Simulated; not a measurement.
Ni: checking an input

The cell (1 atom) is Ni as an experimental structure (space group Fm-3m). Source: COD entry 9013028; it may be a high-temperature, high-pressure or metastable form.

Level of theory: DFT, PBE, PAW, plane waves, scalar-relativistic (development build ahead of 0.2.0).

```yaml
crystal:
  lattice:
    - [0.0, 1.7815, 1.7815]
    - [1.7815, 0.0, 1.7815]
    - [1.7815, 1.7815, 0.0]
  atoms:
    - { symbol: Ni, position: [0.0, 0.0, 0.0], spin: 2.0 }
magnetization:
  spin_polarized: true
hamiltonian:
  xc: pbe
  pseudopotentials: { kind: paw }
basis:
  ecutwfc: 420
kpoints:
  mp_grid: { grid: [12, 12, 12] }
scf:
  occupations: { method: fixed }
  lower_state_search: "off"
  max_iter: 30
output:
  forces: true
  stress: true
```

With one magnetic atom in the cell its copies can only be parallel; orders in a larger cell may lie lower. Only one magnetic start was run, with no search, so the state need not be the lowest.

Launched as:
```sh
dft run input.yaml --threads 2 --pin off --max-ram 5120MiB --backend cpu --events-out ev --progress --plain --runs-dir out
```

Machine: 2 threads of Intel(R) Xeon(R) Platinum 8375C CPU @ 2.90GHz (Ice Lake), on a shared host.

**Question.** Does the program run this input?

**Answer.** No, it refuses it: inconsistent input (scf.occupations.method, magnetization): a σ = 0 step fill (method: fixed, or a smearing width below the step floor) with no hard lock on the total moment puts the same N_el/2 bands in each spin channel, which gives a total moment of zero, but the starting moments sum to +2.0000 μB; make the starting moments (crystal.atoms[].spin / magnetization.per_species / magnetization.initial_magnetization) sum to zero, or set magnetization.spin_locking.lock_magnetization: hard with an even integer magnetization.initial_magnetization, or use a smearing method with a finite width, such as fermi_dirac

**Question.** What has to change?

**Answer.** The setting at fault is “fixed occupations”: with Gaussian smearing of 0.05 eV and the automatic number of bands the same cell converges in 9 iterations, spin-polarised, site moments Ni1 0.75 μB, total 0.71 μB per cell, no gap on the k-mesh.
